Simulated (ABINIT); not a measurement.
Set up this calculation in ABINIT 10.8.3 (patched build), as the native input.

| Quantity | Value |
| --- | --- |
| Task | band structure |
| Functional | SOGGA |
| Potentials or basis | JTH PAW PBE v2.0 |
| Cutoff | 544 eV |
| k mesh | 9 × 9 × 9 |
| Occupations | fermi-dirac, width 0.05 eV |
| Spin | spin-orbit coupling, no magnetisation |
| Fine-grid cutoff | 1088.46 eV |
| Exchange and correlation inside the PAW spheres | full angular mesh (pawxcdev 0, this build's default; the released program takes 1) |

The system is ZrS.

```
Zr S
1.0
     0.00000    2.62500    2.62500
     2.62500    0.00000    2.62500
     2.62500    2.62500    0.00000
Zr S
1 1
Direct
  0.00000 0.00000 0.00000
  0.50000 0.50000 0.50000
```

One way to write it, as run:

run.abi

```
# Datasets: ground state, then fixed potential
ndtset 2

# Pseudopotentials
pp_dirpath "./"
pseudos "Zr.GGA_PBE-JTH.xml, S.GGA_PBE-JTH.xml"

# Structure
acell 3*1.0 Angstrom
rprim
     0.0000000000     2.6250000000     2.6250000000
     2.6250000000     0.0000000000     2.6250000000
     2.6250000000     2.6250000000     0.0000000000
ntypat 2
znucl 40 16
natom 2
typat 1 2
xred
     0.0000000000     0.0000000000     0.0000000000
     0.5000000000     0.5000000000     0.5000000000

# Plane-wave basis
ecut 20.0
pawecutdg 40.0

# Exchange and correlation
ixc -150130

# Bands and occupations
occopt 3
tsmear 0.05 eV

# Spin
nspinor 2
nspden 1
pawspnorb 1

# SCF cycle
nstep 100

# Output
iomode 3
prtwf 0
prteig 0
prtebands 0
prtden1 1

# Dataset 1
kptopt1 4
ngkpt1 9 9 9
nshiftk1 1
shiftk1 0.0 0.0 0.0
nband1 26
tolvrs1 1.0e-9

# Dataset 2: bands along G-X-W-K-G-L-U-W-L-K
iscf2 -2
getden2 1
nband2 38
nbdbuf2 8
tolwfr2 1.0e-11
kptopt2 -9
ndivsm2 6
prteig2 1
prtvol2 -3
kptbounds2
     0.0000000000     0.0000000000     0.0000000000
     0.5000000000     0.0000000000     0.5000000000
     0.5000000000     0.2500000000     0.7500000000
     0.3750000000     0.3750000000     0.7500000000
     0.0000000000     0.0000000000     0.0000000000
     0.5000000000     0.5000000000     0.5000000000
     0.6250000000     0.2500000000     0.6250000000
     0.5000000000     0.2500000000     0.7500000000
     0.5000000000     0.5000000000     0.5000000000
     0.3750000000     0.3750000000     0.7500000000
```

Potentials or basis: JTH PAW PBE v2.0.

Run with:

```bash
$ abinit run.abi > log 2>&1
```

It gave:

```json
{
  "Pressure": "-8.3 GPa",
  "Band gap on the k mesh": "none (metal or under the smearing width)",
  "Valence electrons inside the program's atomic spheres": "Zr 9.04; S 3.65"
}
```

Caveat: the PAW data sets were made with another functional, which shifts forces and pressure a little.

It took 3.2 min on 1 thread of Arm Neoverse V2, with other jobs on the host, peak memory 0.22 GiB.
